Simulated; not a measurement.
The system is CuO.

```
Cu O
1.0
     1.99097   -2.15355    0.00000
     1.99097    2.15355    0.00000
     0.00000    0.00000    5.15593
Cu O
2 2
Direct
  0.50000 0.00000 0.00000
  0.00000 0.50000 0.50000
  0.50000 0.50000 0.25000
  0.50000 0.50000 0.75000
```

Measurements of this composition are mostly on another form, of space group No. 15.

Base run:

| Quantity | Value |
| --- | --- |
| Program | unnamed code |
| Functional | PBEsol |
| Potentials or basis | all-electron LAPW, scalar-relativistic |
| Cutoff | 406 eV |
| Density cutoff | 1622 eV |
| Basis error allowed | 0.002 eV/atom |
| k mesh | 9 × 9 × 5 |
| Occupations | fermi-dirac, width 0.05 eV |
| Spin | no spin polarisation |
| Hubbard terms | Cu d U = 2 eV |

Its results: band gap on the k mesh none (metal or under the smearing width); pressure -5.1 GPa.

Task: After a change of settings the same cell gave: band gap on the k mesh none (metal or under the smearing width); pressure -1.2 GPa. Which change was it?
A. hubbard terms from Cu d U = 2 eV to Cu d U = 8 eV
B. hubbard terms from Cu d U = 2 eV to Cu d U = 4 eV
C. hubbard terms from Cu d U = 2 eV to none
D. basis error allowed from 0.002 eV/atom to 0.001 eV/atom; hubbard terms from Cu d U = 2 eV to none

Result: A.

Caveats: U is the effective U less J, on atomic orbitals that reach past the spheres; the run has no spin polarisation; U without spin polarisation on a metal has little footing.

Not every run made on this cell is shown here.

Cost: 9 timed runs behind this (inputs of 4 atoms) needed 6 to 35 s of wall time each (median 24 s), on 2 threads of various AMD EPYC, Arm Neoverse and Intel Xeon processors. Among them: PBEsol single point, 30 s. Launch command: `dft run input.yaml --threads 2 --pin off --max-ram 8192MiB --backend cpu --events-out ev --progress --plain --runs-dir out`. The hosts were shared with other jobs. The program was a development build.
